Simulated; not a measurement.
**Re: the effect of functional**

Re:

```xyz
2
Lattice="2.7608 0.0000 0.0000 -1.3804 2.3909 0.0000 0.0000 0.0000 4.4582" Properties=species:S:1:pos:R:3 pbc="T T T"
Re    1.3804    0.7970    3.3436
Re    0.0000    1.5939    1.1145
```

Alike in all runs:

* Program: an electronic-structure code
* Task: band structure
* Potentials or basis: all-electron LAPW, scalar-relativistic
* Cutoff: 281 eV (chosen from the basis error)
* Basis error allowed: 0.001 eV/atom
* k mesh: 11 × 11 × 6
* Occupations: fermi-dirac, width 0.05 eV
* Spin: no spin polarisation

| functional | pressure (GPa) |
| --- | --- |
| PBEsol | ? |
| LDA | -10.0 |
| r2SCAN | -0.4 |
| PBE | 6.1 |

Q: What does the run with functional PBEsol give?

A: Pressure -4.1 GPa.

Cost: 4 timed runs behind this (inputs of 2 atoms) took 31 to 36 s of wall time each, on one thread of Arm Neoverse V2. The hosts were shared, so the times are rough. The program was a development build.
